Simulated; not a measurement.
RuPbO3:

```
Pb Ru O
1.0
     4.00014    0.00000    0.00000
     0.00000    4.00014    0.00000
     0.00000    0.00000    4.00014
Pb Ru O
1 1 3
Direct
  0.50246 0.49711 0.49795
  0.00124 0.00959 0.99384
  0.49299 0.00062 0.00593
  0.00729 0.48984 0.99483
  0.00615 0.00473 0.50020
```

The cell comes from a database or a generator and needn't be the stable form of this composition.

The cell isn't the ideal one: atoms moved at random, drawn with an rms of 0.05 Å.

Below is the output of the program for this cell. Logs are shortened: lines on timing, memory, paths and dates and some standing lists are left out, and cuts for length are marked.

```text
Warning: RAYON_NUM_THREADS=2 ignored (pool sized by the plan → 2); use --threads N
Engine: dft, x86_64-unknown-linux-gnu
Pseudopotentials: kind: paw
Pseudopotential: Pb, paw, valence charge 14, recommended cutoff 420 eV (normal), Pb.paw
Pseudopotential: Ru, paw, valence charge 16, recommended cutoff 420 eV (normal), Ru.paw
Pseudopotential: O, paw, valence charge 6, recommended cutoff 420 eV (normal), O.paw
Functional definition: PBE
  parameter kappa = 0.804
  parameter beta = 0.06672455060314922
  exchange = pbe_x(kappa = kappa, mu = beta*pi^2/3)
  correlation = pbe_c(beta = beta)
Crystal: 5 atoms, lattice volume = 64.007 Å³
Basis set: ecut = 420 eV, 1237 PW (Γ), exchange–correlation on 54×54×54 points (8 copies of the dense FFT grid, shifted against one another)
Bands: 29, of which v1, the nominal top of the filled ones, is band 24 counted from 1 (23 counted from 0)
Symmetry: 1 space group operations
Space group: P1 (ITA 1), of the structure as read, at distance tolerance 4.0e-5 Å
k-points: 172 of 343 (time reversal used)
Non-local potential: Pb, projectors of the file, l = 0: 2, l = 1: 2, l = 2: 2, l = 3: 2
Non-local potential: Ru, projectors of the file, l = 0: 3, l = 1: 2, l = 2: 2, l = 3: 1
Non-local potential: O, projectors of the file, l = 0: 2, l = 1: 2, l = 2: 1
PAW form: soft (Blöchl's): semilocal exchange-correlation on the pseudo side does not see the compensation charge
PAW one-centre angular grid: Pb, 590 points (default); XC on 64 Gauss nodes
PAW one-centre angular grid: Ru, 590 points (default); XC on 64 Gauss nodes
PAW one-centre angular grid: O, 110 points (default); XC on 64 Gauss nodes
Initial density: superposition of atomic densities (neutral atoms: chi_scale 0, normalization atom), corrected by the library's trained network
Initial wavefunctions: pseudopotential atomic-orbital guess
Functional: x = pbe(κ = 0.804, μ = 0.2195149727645171), c = pbe(β = 0.06672455060314922)
SCF iter   1: F=—  HF=-19484.358148 eV  |F-HF|=—  |Δ(HF+E_count)|=         —  Δρ=7.23e-3  dr2=7.31e-3  ethr=1.77e-3  ⟨swp⟩=6.5  Hψ=21186  notcnv=0
preconditioner: auto → Kerker (q_TF=auto, 2.601 Å⁻¹)  [metal: Δε(μ)=0.002 eV  Ē_g=12.182 eV  σ=0.050 eV  W_gap=0.01  n_scr=18 (ndim 8)  ℏωp=29.4 eV  f_vac=0.000  D(μ)=8.64/eV (n_scr^D=122)]
SCF iter   2: F=—  HF=-19484.359343 eV  |F-HF|=—  |Δ(HF+E_count)|=   1.19e-3  Δρ=3.79e-3  dr2=2.01e-3  ethr=1.52e-5  ⟨swp⟩=2.0  Hψ=9431  notcnv=0
SCF iter   3: F=—  HF=-19484.359189 eV  |F-HF|=—  |Δ(HF+E_count)|=   1.53e-4  Δρ=3.63e-4  dr2=6.47e-5  ethr=4.18e-6  ⟨swp⟩=2.7  Hψ=8429  notcnv=0
SCF iter   4: F=—  HF=-19484.358160 eV  |F-HF|=—  |Δ(HF+E_count)|=   1.03e-3  Δρ=1.01e-4  dr2=8.56e-6  ethr=1.35e-7  ⟨swp⟩=2.4  Hψ=7552  notcnv=0
SCF iter   5: F=—  HF=-19484.358159 eV  |F-HF|=—  |Δ(HF+E_count)|=   1.09e-6  Δρ=3.39e-5  dr2=1.18e-6  ethr=1.78e-8  ⟨swp⟩=2.4  Hψ=8872  notcnv=0
SCF iter   6: F=—  HF=-19484.358159 eV  |F-HF|=—  |Δ(HF+E_count)|=   2.63e-7  Δρ=2.20e-5  dr2=2.07e-7  ethr=2.45e-9  ⟨swp⟩=1.9  Hψ=8046  notcnv=0
SCF iter   7: F=-19484.358159 eV  HF=-19484.358159 eV  |F-HF|=1.33e-8  |Δ(HF+E_count)|=   3.89e-8  Δρ=8.53e-6  dr2=3.08e-8  ethr=2.08e-10  ⟨swp⟩=5.3  Hψ=20495  notcnv=0
SCF 1 converged in 7 iterations: F = -19484.358159 eV  dr2 = 3.08e-8
  greatest PAW one-centre occupation: 0.997 electrons in one spin orbital (limit 2), on the Ru atom at site 1 (counted from 0), in its partial waves of l = 0
SCF converged after 7 iterations
Free energy (F): -19484.358159 eV
Harris-Foulkes:  -19484.358159 eV  (|F-HF|=1.33e-8)
Internal energy: -19484.293309 eV  (E = F + TS)
E sigma→0 (E₀):  -19484.325734 eV
Entropy (-TS):   -0.064850 eV (-12.970 meV/atom)
Fermi energy:    12.805074 eV
--- Per-component energies (eV) ---
  E_band       = -182.239393
  E_kinetic    = 1317.449548
  E_local      = -3601.156308  (includes V_loc(G=0)·N_el)
  E_nonlocal   = 838.511336
  E_hartree    = 1284.188679
  E_xc         = -630.075131
  E_vxc        = -650.419100  (∫ρ·V_xc dr)
  E_paw        = -14335.578776  (= ΣΔE_a)
  E_vpaw       = -655.011260  (= ΣTr[D̂ρ^β])
  E_aug_tail   = 0.007179  (compensation charges beyond the density's cutoff)
  E_ewald      = -4357.639836
  E_smearing   = -0.064850  (= −TS)
  E_closure    = -0.000000  (closes the sum)
  Σ components = -19484.358159   (vs F -19484.358159, Δ=0.00e0)
--- Forces (eV/Å), atoms counted from 1 ---
  atom   1  Pb    -0.06051497     0.08887643    -0.07632490
  atom   2  Ru    -0.23771072    -0.83853512     0.26636984
  atom   3  O      0.46771602    -0.05008076    -0.01760445
  atom   4  O     -0.08804543     0.86418700     0.02820969
  atom   5  O     -0.08142761    -0.06445251    -0.20062714
  max |Σ_I F_I| component: 2.30e-5 eV/Å
--- Stress (GPa, compression-positive) ---
       -2.149362      -0.027344      -0.050165
       -0.027344      -1.304808       0.003236
       -0.050165       0.003236      -2.190200
  P = ⅓ Tr σ = -1.8815 GPa (-18.815 kbar)
--- Band table (eV; the first three rows and the last of 172) ---
  k-point 0: bands = ["-61.2180", "-31.2208", "-31.1922", "-31.1885", "-6.7703", "-5.8373", "-5.7963", "-4.2275", "-4.2250", "-4.2249", "-4.1566", "-4.1546", "5.3951", "7.3468", "7.3544", "7.3577", "9.5666", "9.6006", "9.7899", "9.7935", "9.8551", "9.9086", "10.5164", "10.6329", "10.7019", "12.8520", "12.9255", "18.5542", "18.5623"]
  k-point 1: bands = ["-61.2180", "-31.2207", "-31.1947", "-31.1889", "-6.6890", "-5.8106", "-5.7580", "-4.2344", "-4.2317", "-4.2244", "-4.1830", "-4.1479", "5.0579", "7.2287", "7.3857", "7.4187", "9.0572", "9.1524", "9.5891", "9.6805", "9.7495", "9.8671", "10.6697", "11.2524", "11.2553", "12.9124", "13.7826", "17.4131", "18.3672"]
  k-point 2: bands = ["-61.2180", "-31.2205", "-31.2008", "-31.1889", "-6.5046", "-5.7522", "-5.6572", "-4.2499", "-4.2480", "-4.2453", "-4.2229", "-4.1316", "4.5381", "6.3328", "7.4383", "7.4446", "8.5268", "8.5671", "9.6501", "9.7208", "9.9409", "10.0502", "10.6992", "12.1622", "12.1748", "12.9141", "14.9307", "15.8091", "17.9416"]
  k-point 171: bands = ["-61.2179", "-31.2228", "-31.2045", "-31.1929", "-6.2218", "-5.6818", "-5.5118", "-4.2869", "-4.2367", "-4.2229", "-4.2027", "-4.1348", "4.0774", "5.4907", "6.9742", "7.4865", "7.6389", "8.2341", "8.5354", "9.8586", "9.9703", "10.4526", "11.4654", "12.7781", "13.0019", "14.1975", "14.9485", "16.4094", "16.7410"]
```

Task: What input gives this log?

Result: Single point with PBE, no spin polarisation. The files as run (others can give the same):

input.yaml
```yaml
crystal:
  lattice:
    - [4.000143, 0.0, 0.0]
    - [0.0, 4.000143, 0.0]
    - [0.0, 0.0, 4.000143]
  atoms:
    - { symbol: Pb, position: [0.502458, 0.497114, 0.497954] }
    - { symbol: Ru, position: [0.001238, 0.009594, -0.00616] }
    - { symbol: O, position: [0.492985, 0.000621, 0.005929] }
    - { symbol: O, position: [0.007293, 0.489845, -0.005165] }
    - { symbol: O, position: [0.006147, 0.004731, 0.500203] }
hamiltonian:
  xc: pbe
  pseudopotentials: { kind: paw }
kpoints:
  mp_grid: { grid: [7, 7, 7] }
scf:
  occupations: { method: fermi_dirac, width: 0.05 }
output:
  forces: true
  stress: true
  eigenvalues: true
```

Potentials or basis: built-in PAW.
Command:
```console
$ dft run input.yaml --threads 2 --pin off --max-ram 5120MiB --backend cpu --events-out ev --progress --plain --runs-dir out
```

Caveat: the pressure holds a Pulay correction of +0.6 GPa for the finite cutoff.

Timing: the PBE single point behind this (5 atoms in its input) took 43 s (wall time) on 2 threads of Intel Xeon at 2.5 GHz (Skylake/Cascade Lake), with a peak memory of 0.59 GiB. The host was shared, so the time is rough. The program was a development build.
